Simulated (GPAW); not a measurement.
Crystal: PbSe (Clausthalite).

```
Pb Se
1.0
     0.00000    3.06065    3.06065
     3.06065    0.00000    3.06065
     3.06065    3.06065    0.00000
Pb Se
1 1
Direct
  0.00000 0.00000 0.00000
  0.50000 0.50000 0.50000
```

* Program: GPAW 26.7.0
* Task: relaxation of cell and atoms
* Functional: LDA
* Potentials or basis: the program's PAW data sets (release 1.2.1) made for this functional
* Cutoff: 600 eV
* Basis: pw
* k mesh: 8 × 8 × 8
* Occupations: fermi-dirac, width 0.05 eV
* Spin: no spin polarisation

At the start: pressure -2.3 GPa; volume 28.67 Å³/atom.

Q: How do energy, volume and symmetry change on relaxing?

A: Over 3 steps the energy falls by 9.3 meV/atom and the volume is 27.37 Å³/atom (-4.5 %); space group Fm-3m (No. 225, to 0.05 Å).

The path:
```
step  energy change (eV)  largest force (eV/Å)  pressure (GPa)  volume (Å³)
   1              0.0000                0.0000           -2.32        57.34
   2             -0.0066                0.0000           -1.89        56.83
   3             -0.0185                0.0000            0.10        54.75
```

Final structure:
```cif
data_structure
_symmetry_space_group_name_H-M 'P 1'
_symmetry_Int_Tables_number 1
_cell_length_a 4.2621
_cell_length_b 4.2621
_cell_length_c 4.2621
_cell_angle_alpha 60.000
_cell_angle_beta 60.000
_cell_angle_gamma 60.000
_cell_volume 54.75
loop_
_atom_site_label
_atom_site_type_symbol
_atom_site_fract_x
_atom_site_fract_y
_atom_site_fract_z
_atom_site_occupancy
Pb1 Pb 0.00000 0.00000 0.00000 1
Se1 Se 0.50000 0.50000 0.50000 1
```

The cell as given is a measured one (28.67 Å³/atom); LDA puts the equilibrium volume -4.5 % from it, thermal expansion not counted.

Caveat: the real-space grid changes only in steps as the cell moves.

Timing: the LDA cell relaxation behind this (2 atoms in its input) took 52 s of wall time on one thread of Arm Neoverse V1. The host was shared, so the time is rough.
